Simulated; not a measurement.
# LaH2: eigenvalues along the path

```
La H
1.0
     0.00000    2.82817    2.82817
     2.82817    0.00000    2.82817
     2.82817    2.82817    0.00000
La H
1 2
Direct
  0.00000 0.00000 0.00000
  0.75000 0.75000 0.75000
  0.25000 0.25000 0.25000
```

Atoms are numbered in the order listed.

Structure from Materials Project entry mp-24153 (possibly hypothetical), not relaxed further.

No spin–orbit coupling, which matters for the heavy atoms here.

These are results of DFT, r2SCAN, all-electron LAPW, scalar-relativistic, not measurements.

The runs use a Γ-centred 10×10×10 k mesh, Fermi–Dirac smearing of 0.05 eV, basis error target 1 meV/atom, no spin polarisation.

Path points, in fractions of the reciprocal vectors: Γ (0.000, 0.000, 0.000), X (0.500, 0.000, 0.500), U (0.625, 0.250, 0.625), K (0.375, 0.375, 0.750), L (0.500, 0.500, 0.500), W (0.500, 0.250, 0.750). Levels in eV from the Fermi level; bands 11 to 18, counted from the lowest band of the run. The gap is zero.

```
# k(1/Å) point b11 b12 b13 b14 b15 b16 b17 b18
0.000 Γ -16.90 -16.90 -16.90 -6.68 -2.69 1.14 1.14 1.14
0.079 - -16.91 -16.90 -16.90 -6.64 -2.76 1.16 1.16 1.20
0.159 - -16.95 -16.91 -16.91 -6.53 -2.93 1.21 1.21 1.37
0.238 - -17.02 -16.93 -16.93 -6.34 -3.17 1.30 1.30 1.59
0.317 - -17.10 -16.95 -16.95 -6.09 -3.45 1.41 1.41 1.59
0.397 - -17.20 -16.98 -16.98 -5.79 -3.74 1.27 1.54 1.54
0.476 - -17.31 -17.01 -17.01 -5.44 -4.02 0.87 1.68 1.68
0.555 - -17.42 -17.05 -17.05 -5.07 -4.28 0.44 1.80 1.80
0.635 - -17.52 -17.08 -17.08 -4.68 -4.52 0.02 1.90 1.90
0.714 - -17.62 -17.11 -17.11 -4.73 -4.29 -0.39 1.98 1.98
0.793 - -17.70 -17.14 -17.14 -4.90 -3.90 -0.76 2.04 2.04
0.873 - -17.77 -17.16 -17.16 -5.04 -3.55 -1.08 2.08 2.08
0.952 - -17.82 -17.18 -17.18 -5.13 -3.24 -1.36 2.11 2.11
1.031 - -17.85 -17.19 -17.19 -5.19 -3.02 -1.56 2.12 2.12
1.111 X -17.86 -17.19 -17.19 -5.21 -2.93 -1.64 2.13 2.13
1.139 - -17.85 -17.20 -17.19 -5.21 -2.93 -1.64 2.12 2.12
1.167 - -17.85 -17.20 -17.19 -5.20 -2.94 -1.62 2.12 2.12
1.195 - -17.85 -17.21 -17.19 -5.18 -2.96 -1.60 2.11 2.12
1.223 - -17.84 -17.22 -17.19 -5.16 -2.99 -1.57 2.11 2.12
1.251 - -17.83 -17.23 -17.19 -5.13 -3.02 -1.53 2.10 2.12
1.279 - -17.82 -17.25 -17.18 -5.10 -3.06 -1.48 2.08 2.11
1.307 - -17.81 -17.27 -17.18 -5.06 -3.11 -1.43 2.07 2.11
1.335 - -17.80 -17.29 -17.17 -5.02 -3.16 -1.37 2.05 2.10
1.363 - -17.78 -17.31 -17.17 -4.97 -3.21 -1.30 2.04 2.09
1.391 - -17.76 -17.33 -17.16 -4.93 -3.27 -1.22 2.02 2.08
1.419 - -17.75 -17.36 -17.15 -4.88 -3.33 -1.14 2.00 2.07
1.447 - -17.73 -17.38 -17.15 -4.83 -3.40 -1.05 1.98 2.06
1.476 - -17.71 -17.41 -17.14 -4.78 -3.46 -0.96 1.96 2.05
1.504 U -17.68 -17.43 -17.13 -4.73 -3.52 -0.87 1.95 2.04
1.552 - -17.67 -17.44 -17.13 -4.70 -3.57 -0.81 1.91 2.04
1.601 - -17.66 -17.45 -17.13 -4.65 -3.63 -0.75 1.85 2.06
1.649 - -17.64 -17.46 -17.14 -4.59 -3.70 -0.68 1.77 2.08
1.698 - -17.63 -17.47 -17.14 -4.52 -3.78 -0.61 1.70 2.09
1.746 - -17.62 -17.47 -17.15 -4.44 -3.87 -0.55 1.63 2.10
1.795 - -17.61 -17.47 -17.16 -4.37 -3.94 -0.50 1.58 2.10
1.844 - -17.61 -17.47 -17.16 -4.34 -3.97 -0.49 1.56 2.10
1.892 - -17.61 -17.47 -17.16 -4.37 -3.94 -0.50 1.58 2.10
1.941 - -17.62 -17.47 -17.15 -4.44 -3.87 -0.55 1.63 2.10
1.989 - -17.63 -17.47 -17.14 -4.52 -3.78 -0.61 1.70 2.09
2.038 - -17.64 -17.46 -17.14 -4.59 -3.70 -0.68 1.77 2.08
2.087 - -17.66 -17.45 -17.13 -4.65 -3.63 -0.75 1.85 2.06
2.135 - -17.67 -17.44 -17.13 -4.70 -3.57 -0.81 1.91 2.04
2.184 K -17.68 -17.43 -17.13 -4.73 -3.52 -0.87 1.95 2.04
2.268 - -17.61 -17.50 -17.11 -4.60 -3.71 -0.58 1.91 1.99
2.352 - -17.56 -17.53 -17.08 -4.52 -3.88 -0.31 1.91 1.93
2.436 - -17.60 -17.44 -17.05 -4.50 -4.01 -0.07 1.87 1.94
2.520 - -17.61 -17.36 -17.02 -4.55 -4.10 0.14 1.82 1.94
2.605 - -17.59 -17.28 -17.00 -4.69 -4.14 0.35 1.79 1.86
2.689 - -17.54 -17.20 -16.98 -4.90 -4.11 0.57 1.77 1.78
2.773 - -17.47 -17.13 -16.95 -5.16 -4.03 0.80 1.67 1.81
2.857 - -17.38 -17.06 -16.94 -5.46 -3.88 1.02 1.56 1.85
2.941 - -17.27 -17.01 -16.92 -5.76 -3.69 1.20 1.45 1.91
3.025 - -17.16 -16.97 -16.91 -6.06 -3.45 1.28 1.35 1.86
3.110 - -17.06 -16.94 -16.91 -6.31 -3.19 1.26 1.27 1.66
3.194 - -16.97 -16.91 -16.90 -6.51 -2.95 1.19 1.21 1.41
3.278 - -16.92 -16.90 -16.90 -6.64 -2.76 1.15 1.16 1.22
3.362 Γ -16.90 -16.90 -16.90 -6.68 -2.69 1.14 1.14 1.14
3.431 - -16.91 -16.90 -16.90 -6.65 -2.74 1.15 1.15 1.19
3.499 - -16.95 -16.90 -16.90 -6.57 -2.87 1.18 1.18 1.34
3.568 - -17.01 -16.91 -16.91 -6.43 -3.05 1.23 1.23 1.52
3.637 - -17.10 -16.92 -16.92 -6.26 -3.24 1.28 1.28 1.67
3.706 - -17.19 -16.93 -16.93 -6.06 -3.43 1.33 1.33 1.73
3.774 - -17.30 -16.94 -16.94 -5.86 -3.57 1.36 1.36 1.72
3.843 - -17.41 -16.95 -16.95 -5.68 -3.65 1.37 1.37 1.68
3.912 - -17.51 -16.96 -16.96 -5.56 -3.65 1.35 1.35 1.63
3.980 - -17.61 -16.98 -16.98 -5.51 -3.55 1.32 1.32 1.59
4.049 - -17.70 -16.99 -16.99 -5.50 -3.40 1.28 1.28 1.57
4.118 - -17.77 -16.99 -16.99 -5.52 -3.23 1.24 1.24 1.55
4.187 - -17.82 -17.00 -17.00 -5.55 -3.08 1.21 1.21 1.55
4.255 - -17.85 -17.00 -17.00 -5.57 -2.98 1.19 1.19 1.56
4.324 L -17.86 -17.01 -17.01 -5.58 -2.94 1.18 1.18 1.56
4.380 - -17.86 -17.01 -17.01 -5.56 -2.96 1.09 1.19 1.64
4.436 - -17.85 -17.03 -17.01 -5.51 -3.01 0.91 1.24 1.78
4.492 - -17.84 -17.07 -17.02 -5.43 -3.10 0.71 1.30 1.92
4.548 - -17.82 -17.11 -17.03 -5.31 -3.20 0.51 1.39 2.04
4.605 - -17.79 -17.17 -17.04 -5.18 -3.33 0.32 1.49 2.02
4.661 - -17.77 -17.22 -17.06 -5.03 -3.46 0.13 1.58 2.00
4.717 - -17.73 -17.28 -17.08 -4.87 -3.59 -0.04 1.64 1.99
4.773 - -17.70 -17.34 -17.10 -4.71 -3.72 -0.19 1.66 2.01
4.829 - -17.66 -17.40 -17.12 -4.55 -3.83 -0.33 1.63 2.05
4.885 - -17.63 -17.45 -17.15 -4.41 -3.93 -0.44 1.58 2.08
4.941 - -17.59 -17.49 -17.17 -4.29 -4.01 -0.53 1.54 2.11
4.997 - -17.57 -17.52 -17.19 -4.20 -4.07 -0.60 1.49 2.13
5.053 - -17.55 -17.54 -17.20 -4.14 -4.11 -0.64 1.47 2.14
5.109 W -17.54 -17.54 -17.21 -4.12 -4.12 -0.65 1.46 2.15
5.149 - -17.58 -17.50 -17.21 -4.25 -3.99 -0.67 1.47 2.15
5.189 - -17.61 -17.47 -17.21 -4.37 -3.86 -0.73 1.53 2.14
5.228 - -17.65 -17.43 -17.21 -4.49 -3.74 -0.81 1.60 2.14
5.268 - -17.68 -17.40 -17.21 -4.60 -3.62 -0.91 1.69 2.14
5.308 - -17.71 -17.36 -17.20 -4.71 -3.50 -1.02 1.78 2.14
5.347 - -17.74 -17.33 -17.20 -4.81 -3.39 -1.13 1.86 2.14
5.387 - -17.77 -17.30 -17.20 -4.90 -3.29 -1.24 1.93 2.13
5.427 - -17.79 -17.27 -17.20 -4.98 -3.20 -1.34 1.99 2.13
5.467 - -17.81 -17.25 -17.20 -5.05 -3.12 -1.43 2.03 2.13
5.506 - -17.83 -17.23 -17.20 -5.11 -3.05 -1.50 2.07 2.13
5.546 - -17.84 -17.21 -17.20 -5.15 -3.00 -1.56 2.09 2.13
5.586 - -17.85 -17.20 -17.19 -5.19 -2.96 -1.61 2.11 2.13
5.625 - -17.85 -17.20 -17.19 -5.21 -2.94 -1.63 2.12 2.13
5.665 X -17.86 -17.19 -17.19 -5.21 -2.93 -1.64 2.13 2.13
```

Cost: the run behind this (3 atoms in its input) needed 17 s of wall time on one thread of Arm Neoverse V1. Launch command: `dft run input.yaml --threads 1 --pin off --max-ram 4096MiB --backend cpu --events-out ev --progress --plain --runs-dir out`. The host was shared, and the program was a development build.
